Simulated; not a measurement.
Runs of the program on Al. It takes space group Fm-3m (No. 225, cubic). Conventional cell: a = 4.050 Å, b = 4.050 Å, c = 4.050 Å, α = 90.00°, β = 90.00°, γ = 90.00°. Around Al (site symmetry m-3m) lie 12 Al at 2.86 Å.

| task | level | cell | cutoff (eV) | smearing | pressure (GPa) | relaxed volume (Å³/atom) |
| --- | --- | --- | --- | --- | --- | --- |
| relaxation of cell and atoms | BLYP | relaxed | - | fermi-dirac 0.05 eV | 0.0 | 17.38 |
| single point | RPBE | as given | 130 | gaussian 0.02 eV | 1.0 | - |
| relaxation of cell and atoms | RPBE | relaxed | - | fermi-dirac 0.05 eV | 0.0 | 16.82 |
| band structure | r2SCAN | as given | 130 | fermi-dirac 0.05 eV | (a) | - |

Alike in all rows: potentials or basis all-electron LAPW, scalar-relativistic; no spin polarisation; k mesh 11 × 11 × 11; basis error allowed 0.001 eV/atom.

**Question.** Fill in the values left out.

**Answer.** (a) -3.2.

Runs at the PBE level aren't shown here.

Wall-clock times: RPBE single point, 1.5 s; r2SCAN band structure, 3 s; RPBE cell relaxation, 3.3 s; BLYP cell relaxation, 3.5 s. They ran on one thread of Arm Neoverse V1. The times give a sense of scale, and aren't a controlled comparison. The hosts were shared with other jobs. The program was a development build.
